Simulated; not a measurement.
A run of the program is set up as follows.

The input input.yaml:

```yaml
crystal:
  lattice:
    - [-2.835, 2.835, 5.575]
    - [2.835, -2.835, 5.575]
    - [2.835, 2.835, -5.575]
  atoms:
    - { symbol: As, position: [0.139, 0.625, 0.014] }
    - { symbol: As, position: [0.875, 0.861, 0.486] }
    - { symbol: As, position: [0.611, 0.125, 0.986] }
    - { symbol: As, position: [0.375, 0.389, 0.514] }
    - { symbol: Ge, position: [0.25, 0.75, 0.5] }
    - { symbol: Ge, position: [0.5, 0.5, 0.0] }
    - { symbol: Zn, position: [0.75, 0.25, 0.5] }
    - { symbol: Zn, position: [0.0, 0.0, 0.0] }
hamiltonian:
  xc: lda
  pseudopotentials: { kind: paw }
kpoints:
  mp_grid: { grid: [7, 7, 7] }
  band_path:
    path:
      - [[0.0, 0.0, 0.0], [0.0, 0.0, 0.5], [-0.1292963864, 0.1292963864, 0.5], [-0.3146481932, 0.3146481932, 0.3146481932], [0.0, 0.0, 0.0], [0.5, 0.5, -0.5], [0.3146481932, 0.6853518068, -0.3146481932], [0.0, 0.5, 0.0], [0.25, 0.25, 0.25], [0.5, 0.5, -0.1292963864], [0.5, 0.5, -0.5]]
      - [[0.0, 0.0, 0.5], [0.25, 0.25, 0.25]]
    npoints: 10
scf:
  occupations: { method: fermi_dirac, width: 0.05 }
  n_extra_bands: 20
output:
  forces: true
  stress: true
  eigenvalues: true
  fatbands: true
  write_density: true
  write_potential: true
  elf: true
  volumetric_format: npy
```

Potentials or basis: built-in PAW.

Run with:

```sh
$ dft run input.yaml --threads 4 --pin off --max-ram 11264MiB --backend cpu --events-out ev --progress --plain --runs-dir out
```

Task: Predict the band gap along the path.

Result: 0.13 eV, direct.

Task: Predict the pressure.

Result: -1.6 GPa.

Task: Predict the largest force.

Result: 0.881 eV/Å.

Levels at the corners of the path, in eV from the valence-band top:
```csv
point,band 54,band 55,band 56,band 57,band 58,band 59
Γ,-0.07,-0.07,0.00,0.13,1.21,1.55
X,-1.16,-0.72,-0.72,0.66,0.66,2.58
Y,-1.28,-1.10,-1.10,1.11,1.11,3.16
S,-2.04,-1.19,-0.77,1.27,2.17,2.23
Γ,-0.07,-0.07,0.00,0.13,1.21,1.55
Z,-1.94,-1.23,-1.23,1.19,1.19,1.34
S1,-2.04,-1.19,-0.77,1.27,2.17,2.23
N,-1.82,-1.55,-0.92,2.02,2.23,2.64
P,-1.13,-1.08,-1.08,1.50,1.50,2.17
Y1,-1.28,-1.10,-1.10,1.11,1.11,3.16
Z,-1.94,-1.23,-1.23,1.19,1.19,1.34
X,-1.16,-0.72,-0.72,0.66,0.66,2.58
P,-1.13,-1.08,-1.08,1.50,1.50,2.17
```

Caveat: the PAW data sets come from PBE, with cores solved anew for the run's functional, which leaves a small shift of forces and pressure.

**What was measured.**

A printed reference work, textbook reports, for a bulk crystal of ZnGeAs2 at 300 K: band gap 1.15 eV.

Against the measured gap of ZnGeAs2, 1.15 eV (300 K; a printed reference work, textbook), the calculated 0.13 eV is off by -1.02 eV. So large a miss can be the level of theory's own, or it may mean another phase, state or a wrong row. Spin-orbit coupling on As, Ge is left out. The value is that of LDA, without temperature or zero-point motion. Semilocal functionals fall short of measured gaps as a rule.

Time and hardware: the LDA band structure behind this (8 atoms in its input) took 67 s of wall time on 4 threads of Arm Neoverse V2, with a peak memory of 1.3 GiB. The host was shared, and the program was a development build.
